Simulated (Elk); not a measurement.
## SmSb: computed DOS

```cif
data_structure
_symmetry_space_group_name_H-M 'Fm-3m'
_symmetry_Int_Tables_number 225
_cell_length_a 6.3241
_cell_length_b 6.3241
_cell_length_c 6.3241
_cell_angle_alpha 90.000
_cell_angle_beta 90.000
_cell_angle_gamma 90.000
_cell_volume 252.92
loop_
_atom_site_label
_atom_site_type_symbol
_atom_site_symmetry_multiplicity
_atom_site_Wyckoff_symbol
_atom_site_fract_x
_atom_site_fract_y
_atom_site_fract_z
_atom_site_occupancy
Sm1 Sm 4 b 0.50000 0.00000 0.00000 1
Sb1 Sb 4 a 0.00000 0.00000 0.00000 1
```

The runs use the primitive cell with vectors (0.000, 3.162, 3.162), (3.162, 0.000, 3.162), (3.162, 3.162, 0.000) Å, to which the k mesh refers.

The cell is the one relaxed in the Materials Project (mp-2281), not relaxed further here; entries there can be hypothetical.

Semilocal functionals without a Hubbard term describe localised f shells poorly; where the shell is localised, the real material differs.

Runs of this kind can end on a higher state of the open shell or of the magnetic order, so this needn't be the ground state of the method.

Spin–orbit coupling is left out, though it moves levels of the heavy atoms by tenths of an eV or more.

Theory: DFT, PBE, all-electron APW+lo, Dirac cores, scalar-relativistic bands in Elk 11.2.3 with local patches.

Sampling and basis: a Γ-centred 9×9×9 k mesh, Fermi–Dirac smearing of 0.0272 eV, R·Kmax = 8 on the mean sphere radius, lmax = 10, spin-polarised from start moments Sm1 up, ending with a cell moment of 5.45 μB; no run of a second program bears this one out, and levels, gaps and moments can depend on Elk's basis and start.

States per eV and cell, averaged over 0.6 eV, from -9.0 to 6.4 eV, with energies (bin centres) from the Fermi level; empty bins are left out. The partial columns, the largest 5 alone, are parts inside the muffin-tin spheres by angular momentum, or the part between the spheres (interstitial), summed over atoms of an element and both spins.

| E (eV) | spin-up | spin-down | Sm f | interstitial | Sm d | Sb p | Sb s |
| --- | --- | --- | --- | --- | --- | --- | --- |
| -8.8 | 0.09 | 0.09 | 0.00 | 0.07 | 0.00 | 0.00 | 0.11 |
| -8.2 | 0.77 | 0.77 | 0.00 | 0.46 | 0.02 | 0.00 | 0.99 |
| -7.6 | 0.87 | 0.87 | 0.01 | 0.48 | 0.03 | 0.00 | 1.16 |
| -3.0 | 0.15 | 0.07 | 0.00 | 0.13 | 0.01 | 0.06 | 0.00 |
| -2.4 | 0.73 | 0.54 | 0.01 | 0.72 | 0.07 | 0.37 | 0.01 |
| -1.9 | 0.70 | 0.82 | 0.03 | 0.82 | 0.08 | 0.46 | 0.02 |
| -1.3 | 1.64 | 0.72 | 0.24 | 1.08 | 0.22 | 0.72 | 0.01 |
| -0.7 | 4.70 | 1.99 | 3.34 | 1.62 | 0.41 | 1.22 | 0.00 |
| -0.1 | 7.76 | 0.88 | 7.13 | 0.77 | 0.18 | 0.49 | 0.00 |
| 0.5 | 1.51 | 0.17 | 1.11 | 0.27 | 0.08 | 0.20 | 0.00 |
| 1.0 | 0.17 | 0.05 | 0.04 | 0.09 | 0.04 | 0.04 | 0.00 |
| 1.6 | 0.25 | 0.21 | 0.04 | 0.24 | 0.12 | 0.04 | 0.00 |
| 2.2 | 0.49 | 0.57 | 0.17 | 0.49 | 0.29 | 0.06 | 0.00 |
| 2.8 | 0.78 | 2.00 | 1.37 | 0.75 | 0.49 | 0.08 | 0.01 |
| 3.3 | 0.88 | 6.54 | 5.72 | 0.87 | 0.64 | 0.06 | 0.02 |
| 3.9 | 1.83 | 4.41 | 3.77 | 0.99 | 1.20 | 0.10 | 0.03 |
| 4.5 | 1.49 | 1.76 | 0.48 | 1.04 | 1.36 | 0.12 | 0.04 |
| 5.1 | 1.28 | 1.93 | 0.19 | 1.11 | 1.47 | 0.16 | 0.06 |
| 5.7 | 1.07 | 1.34 | 0.09 | 0.89 | 1.00 | 0.15 | 0.09 |
| 6.2 | 0.69 | 1.31 | 0.07 | 0.81 | 0.71 | 0.12 | 0.10 |

(1) Which of the resolved shells contributes most within 0.3 eV of the Fermi level?

(2) Where is the centre of the filled Sm f states between -15 eV and the top of the filled states?

Answers

(1) Sm f, with 82 % of all states there; Sb p follows with 6 %.

(2) -0.42 eV from the Fermi level.

The Elk run behind this (2 atoms in its input) took 4.8 min of wall time on one thread (processor not recorded).
